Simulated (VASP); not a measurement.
NiH:

```xyz
2
Lattice="0.0000 1.8387 1.8387 1.8387 0.0000 1.8387 1.8387 1.8387 0.0000" Properties=species:S:1:pos:R:3 pbc="T T T"
Ni    0.0000    0.0000    0.0000
H     1.8387    1.8387    1.8387
```

The cell comes from a database or a generator and needn't be the stable form of this composition.

| Quantity | Value |
| --- | --- |
| Program | VASP 6.6.1 |
| Task | single point |
| Functional | PBE |
| Potentials or basis | VASP PAW PBE potentials, release 64 (Ni, H) |
| Cutoff | 520 eV |
| k mesh | 12 × 12 × 12 |
| Occupations | fermi-dirac, width 0.05 eV |
| Spin | collinear spin, ferromagnetic start |
| Starting moments | [1.0, 0.0] μB |

On this cell: pressure 7.9 GPa; largest force zero by symmetry; net moment 0.00 μB per cell; band gap on the k mesh none (metal or under the smearing width).

The same run follows on a disturbed copy (atoms moved at random, drawn with an rms of 0.05 Å):

```xyz
2
Lattice="0.0000 1.8387 1.8387 1.8387 0.0000 1.8387 1.8387 1.8387 0.0000" Properties=species:S:1:pos:R:3 pbc="T T T"
Ni    0.0216   -0.0497    0.0373
H     1.8192    1.8252    1.8524
```

Problem. What changes?

Solution. The energy (extrapolated to zero smearing) moves by +1.2 meV/atom; pressure 8.0 GPa; largest force 0.082 eV/Å; net moment 0.00 μB per cell; band gap on the k mesh none (metal or under the smearing width).

Forces on the atoms (eV/Å):
```
Ni  -0.057  0.050 -0.032
H    0.057 -0.050  0.032
```

Stress tensor (GPa, compression positive):
```
 8.13  0.01 -0.01
 0.01  8.07  0.01
-0.01  0.01  7.93
```

Time and hardware: of two timed runs behind this (PBE single point; inputs of 2 atoms), the shorter needed 35 s of wall time and the longer 4.4 min, on one MPI rank of Intel Xeon Platinum 8488C (Sapphire Rapids). Launch command: `mpirun -np 1 vasp_std > vasp.out`. The hosts were shared with other jobs, which can slow a run.
